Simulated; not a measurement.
# SnIr, space group P6_3/mmc: a scan of one input key

Program: the program's Python interface.

The script reads `snir.cif`:
```cif
data_SnIr
_cell_length_a 3.980000
_cell_length_b 3.980000
_cell_length_c 5.556000
_cell_angle_alpha 90.00000
_cell_angle_beta 90.00000
_cell_angle_gamma 120.00000
_symmetry_space_group_name_H-M 'P 1'
_symmetry_Int_Tables_number 1
loop_
_symmetry_equiv_pos_as_xyz
'x, y, z'
loop_
_atom_site_label
_atom_site_type_symbol
_atom_site_fract_x
_atom_site_fract_y
_atom_site_fract_z
Sn1 Sn    0.333333    0.666667    0.250000
Sn2 Sn    0.666667    0.333333    0.750000
Ir3 Ir    0.000000    0.000000    0.000000
Ir4 Ir    0.000000    0.000000    0.500000
```

Typed at the interpreter:
```pycon
>>> import dft
>>> from ase.io import read
>>> SETTINGS = {
...     "functional": "lda",
...     "ecut": 470,
...     "kgrid": (7, 7, 5),
... }
>>> atoms = read("snir.cif")
>>> structure = dft.Crystal.from_ase(atoms)
>>> len(structure.resolved().sites)
4
>>> job = (
...     structure.calculation()
...     .functional(SETTINGS["functional"])
...     .basis(SETTINGS["ecut"])
...     .kpoints(*SETTINGS["kgrid"], center="gamma")
...     .occupations(dft.OccupationsMethod.COLD, width=150 * dft.meV)
...     .band_table()
... )
>>> typed = job.input()
>>> rows = []
>>> for value in [2, 5, 10]:
...     edited = typed.set(dft.key.scf.mixing.ndim, value)
...     summary = dft.Session.from_dict(edited).plan().execute().report
...     rows.append((value, summary["free_energy_ev"], summary["n_iterations"], len(summary["eigenvalues_ev"][0]) if "eigenvalues_ev" in summary else 0))
...
DeckWarning: the atoms were moved onto the symmetric positions of the space group found under crystal.symmetry.tolerance 1.0e-5 (fractional; no operation is sought that the atoms, as they stand in a round, miss by more than twice it, and no atom is moved by as much as it), and the run uses the moved positions. Before [...]
>>> for row in rows:
...     print("; ".join(f"{name} = {round(v, 4) if isinstance(v, float) else v}" for name, v in zip(["history", "F eV", "iterations", "bands listed"], row)))
...
history = 2; F eV = -35086.7171; iterations = 6; bands listed = 37
history = 5; F eV = -35086.7171; iterations = 6; bands listed = 37
history = 10; F eV = -35086.7171; iterations = 6; bands listed = 37
>>> print(edited.to_yaml())
crystal:
  lattice:
    - [3.98, 0.0, 0.0]
    - [-1.989999999999999, 3.446781107062066, 0.0]
    - [0.0, 0.0, 5.556]
  atoms:
    - { symbol: Sn, position: [0.33333299999999993, 0.666667, 0.25] }
    - { symbol: Sn, position: [0.666667, 0.333333, 0.75] }
    - { symbol: Ir, position: [0.0, 0.0, 0.0] }
    - { symbol: Ir, position: [0.0, 0.0, 0.5] }
basis:
  ecutwfc: 470.0
kpoints:
  mp_grid:
    grid: [7, 7, 5]
    shift: [0.0, 0.0, 0.0]
hamiltonian:
  xc: lda
scf:
  occupations:
    method: cold
    width: 0.15
  mixing:
    ndim: 10
output:
  eigenvalues: true
```

Notes:
- Absolute energies stand on the zero of these potentials, so only differences at equal settings mean something. A total without «per atom» is that of the cell as typed.
- For a metal this k-point mesh is coarse: on a finer one energies can move by several to tens of meV an atom and pressures by half a GPa or more, differences at one mesh by less.
- Spin-orbit coupling, which matters for elements this heavy, is left out.
- The starting cell is as deposited in a crystallographic database; the results hold for this polymorph, which needn't be the stable one.
- Warnings are shown shortened and without file and line.
- The whole script took 8.9 s on 1 thread of Arm Neoverse V2, on a shared host, peak memory 0.49 GiB.

(Lines on the test bed's own set-up are left out of the output.)
